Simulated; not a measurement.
Tl: the effect of functional

Tl:

```xyz
2
Lattice="3.4560 0.0000 0.0000 -1.7280 2.9930 0.0000 0.0000 0.0000 5.5250" Properties=species:S:1:pos:R:3 pbc="T T T"
Tl    1.7280    0.9977    4.1438
Tl    0.0000    1.9953    1.3813
```

Alike in all runs:

```yaml
Program: an electronic-structure code
Task: band structure
Potentials_or_basis: all-electron LAPW, scalar-relativistic
Cutoff: 167 eV (chosen from the basis error)
Basis_error_allowed: 0.001 eV/atom
k_mesh: 9 × 9 × 5
Occupations: fermi-dirac, width 0.05 eV
Spin: no spin polarisation
```

```csv
functional,pressure (GPa)
PBEsol,0.2
LDA,-1.6
r2SCAN,?
```

What does the run with functional r2SCAN give?

Pressure 2.1 GPa.

Runs at the PBE level aren't shown here.

Timing: 3 timed runs behind this (inputs of 2 atoms) took 16 to 20 s of wall time each, on one thread of Arm Neoverse V2. The hosts were shared, and the program was a development build.
